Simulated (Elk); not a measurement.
An Elk run on BAs with settings drawn from a wide range, so not all are converged; totals and levels move with the basis, and no second program has checked them. Level of theory: Elk 11.2.3 with local patches, DFT, revPBE, all-electron APW+lo, Dirac cores, scalar-relativistic bands. Elk's input is in atomic units.

Command: `OMP_NUM_THREADS=1 elk` The run took about 110 s on 1 thread of a shared machine.

```
tasks
  0
  110
  115
  10

xctype
  21

rgkmax
  9

gmaxvr
  14

lmaxapw
  10

lmaxo
  8

lmaxi
  4

nrmtscf
  1

nempty
  4

epspot
  1e-06

epsengy
  0.0001

maxscl
  100

swidth
  0.002

stype
  3

lradstp
  4

mixtype
  1

hmaxvr
  4

tforce
  .true.

sppath
  './'

avec
  0.00000000000 4.55353509250 4.55353509250
  4.55353509250 0.00000000000 4.55353509250
  4.55353509250 4.55353509250 0.00000000000

atoms
  2
  'B.in'
  1
  0.750000000000 0.750000000000 0.750000000000   0.000 0.000 0.000
  'As.in'
  1
  0.000000000000 0.000000000000 0.000000000000   0.000 0.000 0.000

ngridk
  6 6 6

wplot
  120 100 1
  -0.55 0.3
```

Muffin-tin radii in the species files: As 2.06, B 1.55 bohr.

Structure from Materials Project entry mp-10044 (possibly hypothetical), not relaxed further.

**Question.** What does the run give?

**Answer.** It converged; total energy -2286.1313 Ha, charge error 0.0023 e; sphere charges B1 3.36, As2 30.62 e; gap 1.33 eV; B1 core levels 1s 174.1 eV below the valence-band top; 22 SCF iterations.
